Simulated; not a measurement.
## How far is PAW off for LuHg?

```xyz
2
Lattice="3.6100 0.0000 0.0000 0.0000 3.6100 0.0000 0.0000 0.0000 3.6100" Properties=species:S:1:pos:R:3 pbc="T T T"
Lu    1.8050    1.8050    1.8050
Hg    0.0000    0.0000    0.0000
```

Atoms are numbered in the order listed.

The conventional cell has a = 3.610 Å, b = 3.610 Å, c = 3.610 Å, α = 90.00°, β = 90.00°, γ = 90.00°. Around Lu (atom 1) lie 8 Hg at 3.13 Å. Hg (atom 2) has 8 Lu at 3.13 Å as nearest neighbours.

Structure from Materials Project entry mp-2522 (possibly hypothetical), not relaxed further.

No spin–orbit coupling, which matters for the heavy atoms here.

All numbers are computed: DFT, PBE, PAW with the program's default frozen-core files, scalar-relativistic; DFT, PBE, all-electron LAPW, scalar-relativistic.

For PAW: a Γ-centred 10×10×10 k mesh, Fermi–Dirac smearing of 0.05 eV, cutoff 420 eV, no spin polarisation. LAPW targets a basis error of 0.5 meV/atom. The runs share mesh, smearing and spin set-up. Plane-wave (PAW) pressures include the program's estimate of the Pulay term.

Stress and pressure are positive in compression.

Levels count from the Fermi level.

PAW results:

```json
{"quantity": "pressure (GPa)", "PAW": "2.84"}
{"quantity": "highest filled level at M (eV)", "PAW": "-0.934"}
{"quantity": "lowest empty level at M (eV)", "PAW": "0.298"}
{"quantity": "highest filled level at R (eV)", "PAW": "-1.617"}
{"quantity": "lowest empty level at R (eV)", "PAW": "5.211"}
{"quantity": "highest filled level at Γ (eV)", "PAW": "-5.614"}
{"quantity": "lowest empty level at Γ (eV)", "PAW": "0.436"}
```

**Question.** What does all-electron LAPW give for the same quantities?

**Answer.** 
```
                      quantity    LAPW
                pressure (GPa)    2.84
highest filled level at M (eV)  -0.935
  lowest empty level at M (eV)   0.298
highest filled level at R (eV)  -1.618
  lowest empty level at R (eV)   5.211
highest filled level at Γ (eV)  -5.621
  lowest empty level at Γ (eV)   0.436
```

Of two timed runs behind this (inputs of 2 atoms), the shorter needed 18 s of wall time and the longer 43 s, on one thread (processor not recorded). The program was a development build.
